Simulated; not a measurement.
BaHg:

```
Hg Ba
1.0
     4.17876    0.00000    0.00000
     0.00000    4.17876    0.00000
     0.00000    0.00000    4.17876
Hg Ba
1 1
Direct
  0.50000 0.50000 0.50000
  0.00000 0.00000 0.00000
```

The cell comes from a database or a generator and needn't be the stable form of this composition.

- Program: an electronic-structure code
- Task: single point
- Functional: PBE
- Potentials or basis: all-electron LAPW, scalar-relativistic
- Cutoff: 129 eV (chosen from the basis error)
- Basis error allowed: 0.001 eV/atom
- k mesh: 7 × 7 × 7
- Occupations: fermi-dirac, width 0.05 eV
- Spin: no spin polarisation

On this cell: pressure 0.5 GPa; largest force zero by symmetry; band gap on the k mesh none (metal or under the smearing width).

The same run follows on a disturbed copy (atoms moved at random, drawn with an rms of 0.05 Å):

```
Hg Ba
1.0
     4.17876    0.00000    0.00000
     0.00000    4.17876    0.00000
     0.00000    0.00000    4.17876
Hg Ba
1 1
Direct
  0.50284 0.50147 0.49730
  0.01008 0.99186 0.99533
```

What changes?

The energy (extrapolated to zero smearing) moves by +1.0 meV/atom; pressure 0.5 GPa; largest force 0.074 eV/Å; band gap on the k mesh none (metal or under the smearing width).

Forces on the atoms (eV/Å):
```
Hg   0.044 -0.058 -0.012
Ba  -0.044  0.058  0.012
```

Of two timed runs behind this (PBE single point; inputs of 2 atoms), the shorter took 6.1 s of wall time and the longer 75 s, on one thread of Arm Neoverse V2. Launch command: `dft run input.yaml --threads 1 --pin off --max-ram 3072MiB --backend cpu --events-out ev --progress --plain --runs-dir out`. The hosts were shared with other jobs. The program was a development build.
